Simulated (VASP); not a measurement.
Wanted: the native input for a VASP 6.6.1 run.

* Task: relaxation of cell and atoms
* Functional: RPBE
* Potentials or basis: VASP PAW PBE potentials, release 64 (Rh_pv, Nb_sv)
* Cutoff: 600 eV
* k mesh: 9 × 9 × 7
* Occupations: fermi-dirac, width 0.05 eV
* Spin: no spin polarisation
* Further INCAR settings: ALGO = Normal; EDIFF = 1e-06; IBRION = 2; EDIFFG = -0.01; NSW = 40; ISIF = 3

The structure of NbRh lies in POSCAR:

```
NbRh
1.0
    2.8420000000      0.0000000000      0.0000000000
    0.0000000000      2.8420000000      0.0000000000
    0.0000000000      0.0000000000      3.8090000000
Rh Nb
1 1
Direct
    0.5000000000      0.5000000000      0.5000000000
    0.0000000000      0.0000000000      0.0000000000
```

These files were run (other wordings do the same):

INCAR

```
SYSTEM = NbRh
PREC     = Accurate       ! precision mode
ENCUT    = 600            ! plane-wave cutoff, eV
EDIFF    = 1E-6           ! SCF threshold, eV
ISMEAR   = -1             ! smearing method
SIGMA    = 0.05           ! smearing width, eV
LREAL    = .False.        ! projectors in reciprocal space
LASPH    = .True.         ! aspherical terms in the spheres
NELM     = 80             ! most SCF steps
ALGO     = Normal         ! electronic algorithm
ISIF     = 3              ! what is computed and relaxed
LWAVE    = .False.        ! write WAVECAR
LCHARG   = .False.        ! write CHGCAR
GGA      = RP             ! functional
IBRION   = 2              ! ionic algorithm
NSW      = 40             ! ionic steps
EDIFFG   = -0.01          ! ionic threshold
```

KPOINTS

```
Automatic mesh
0
Gamma
  9 9 7
  0 0 0
```

Potentials or basis: VASP PAW PBE potentials, release 64 (Rh_pv, Nb_sv).

Launch:

```sh
$ cat potpaw_PBE.64/Rh_pv/POTCAR potpaw_PBE.64/Nb_sv/POTCAR > POTCAR
$ mpirun -np 1 vasp_std > vasp.out
```

Results of the run:

The relaxed volume is 16.10 Å³/atom, the relaxed cell is a = 2.873 Å, b = 2.873 Å, c = 3.901 Å, α = 90.00°, β = 90.00°, γ = 90.00° and the space group after relaxing (to 0.05 Å) is P4/mmm (No. 123). The energy gained by relaxing is 24.4 meV/atom. The ionic steps are 6, the pressure after relaxing is 0.0 GPa and the band gap on the k mesh is none (metal or under the smearing width).

Caveat: the PAW data sets were made with another functional, which shifts forces and pressure a little.

It took 59 s on 1 thread of Intel(R) Xeon(R) 6975P-C (Granite Rapids), with other jobs on the host, peak memory 0.18 GiB.
